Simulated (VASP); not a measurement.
Here is a VASP 6.6.1 calculation.

The input POSCAR:

```
SiRu
1.0
    2.9130404775      0.0000000000      0.0000000000
    0.0000000000      2.9130404775      0.0000000000
    0.0000000000      0.0000000000      2.9130404775
Si Ru
1 1
Direct
    0.5000000000      0.5000000000      0.5000000000
    0.0000000000      0.0000000000      0.0000000000
```

File INCAR.step1:

```
ALGO = Normal
EDIFF = 1E-4
ENCUT = 520
GGA = PE
ISMEAR = 0
LASPH = True
LCHARG = False
LREAL = False
LWAVE = True
NBANDS = 16
NELM = 100
PREC = Accurate
SIGMA = 0.1
```

Contents of INCAR.step2:

```
ALGO = Normal
EDIFF = 1E-6
ENCUT = 520
ISIF = 2
ISMEAR = 0
ISTART = 1
LASPH = True
LCHARG = True
LELF = True
LMIXTAU = True
LREAL = False
LVHAR = True
LWAVE = False
METAGGA = R2SCAN
NBANDS = 16
NELM = 100
PREC = Accurate
SIGMA = 0.1
```

The input KPOINTS:

```
k-points
0
Gamma
  14 14 14
```

Potentials or basis: VASP PAW PBE potentials, release 64 (Si, Ru_pv).

Launch:

```console
$ cat potpaw_PBE.64/Si/POTCAR potpaw_PBE.64/Ru_pv/POTCAR > POTCAR
$ cp INCAR.step1 INCAR
$ mpirun -np 1 vasp_std > vasp.out
$ cp INCAR.step2 INCAR
$ mpirun -np 1 vasp_std > vasp.out
```

Predict the band gap on the k mesh.

none (metal or under the smearing width).

What does it give for the pressure?

0.8 GPa.

Caveat: the PAW data sets were made with another functional, which shifts forces and pressure a little.

Timing: the r2SCAN single point behind this (2 atoms in its input) took 87 s (wall time) on one MPI rank of AMD EPYC 9R45 (Zen 5). The host was shared with other jobs.
